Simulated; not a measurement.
The system is EuFe2As2.

```
Eu As Fe
1.0
     0.00000    2.77730    6.02950
     2.74915    0.00000    6.02950
     2.74915    2.77730    0.00000
Eu As Fe
1 2 2
Cartesian
  0.0000 0.0000 0.0000
  2.7492 2.7773 7.6792
  2.7492 2.7773 4.3798
  1.3746 1.3886 3.0147
  4.1237 4.1659 9.0442
```

Program: an electronic-structure code. Alike in all runs: task band structure; potentials or basis built-in PAW; cell as given; smearing fermi-dirac 0.05 eV. Hardware: 2 threads of Intel(R) Xeon(R) 6975P-C (Granite Rapids), with other jobs on the host.

Order these runs on this cell by their wall time, lowest first.
A. level r2SCAN; spin collinear, ferromagnetic start; k mesh 7 × 7 × 7; cutoff (eV) 500
B. level r2SCAN; spin non-collinear, ferromagnetic start, SOC; k mesh 5 × 5 × 5; cutoff (eV) 500
C. level BLYP; spin collinear, ferromagnetic start; k mesh 7 × 7 × 7; cutoff (eV) 420

C (46 s), A (110 s), B (310 s).

Caveats: the magnetic or orbital state may not be the lowest (some runs).

Not every run made on this cell is shown here.
